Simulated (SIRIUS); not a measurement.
Here is a SIRIUS 7.12.0 calculation.

The input sirius.json:

```json
{
  "control": {
    "processing_unit": "cpu",
    "verbosity": 2,
    "num_bands_to_print": 35,
    "print_forces": true,
    "print_stress": true
  },
  "parameters": {
    "electronic_structure_method": "pseudopotential",
    "xc_functionals": ["XC_GGA_X_PBE_SOL", "XC_GGA_C_PBE_SOL"],
    "gk_cutoff": 9.1,
    "pw_cutoff": 18.2,
    "ngridk": [8, 8, 5],
    "shiftk": [0, 0, 0],
    "smearing": "fermi_dirac",
    "smearing_width": 0.0018374661,
    "num_bands": 35,
    "num_mag_dims": 0,
    "num_dft_iter": 100,
    "energy_tol": 1e-08,
    "density_tol": 1e-06
  },
  "iterative_solver": {
    "type": "davidson",
    "min_tolerance": 1e-10
  },
  "mixer": {
    "type": "anderson",
    "beta": 0.7,
    "max_history": 8
  },
  "settings": {
    "tol_ne": 1e-10,
    "pseudo_grid_cutoff": 6.5
  },
  "unit_cell": {
    "lattice_vectors": [
      [7.627879502052, 0.0, 0.0],
      [-3.813939751026, 6.605937425829, 0.0],
      [0.0, 0.0, 9.687114060057]
    ],
    "atom_coordinate_units": "lattice",
    "atom_types": ["Te", "Pd"],
    "atom_files": {
      "Pd": "Pd.json",
      "Te": "Te.json"
    },
    "atoms": {
      "Te": [
        [0.6666666667, 0.3333333333, 0.75],
        [0.3333333333, 0.6666666667, 0.25]
      ],
      "Pd": [
        [0.0, 0.0, 0.0]
      ]
    }
  }
}
```

Potentials or basis: PseudoDojo 0.4.1 PBEsol standard (scalar relativistic).

Launch:

```sh
$ upf_to_json Pd.upf
$ upf_to_json Te.upf
$ OMP_NUM_THREADS=1 sirius.scf --input=sirius.json --output=out.json --task=0
```

Problem. Estimate the band gap on the k mesh.

Solution. None (metal or under the smearing width).

Problem. What does it give for the largest force?

Solution. 0.771 eV/Å.

Problem. What does it give for the pressure?

Solution. 2.9 GPa.

Stress tensor (GPa, compression positive):
```
3.16 0.00 0.00
0.00 3.16 0.00
0.00 0.00 2.23
```

Caveat: this set's palladium file may shift the pressure by some GPa; the cell's inner coordinates are idealised or old, which leaves forces on the atoms. Spin-orbit coupling is left out, which matters for the levels of Te.

Cost: the PBEsol single point behind this (3 atoms in its input) needed 1.7 min of wall time on one thread of Intel Xeon 6975P-C (Granite Rapids). The host was shared with other jobs.
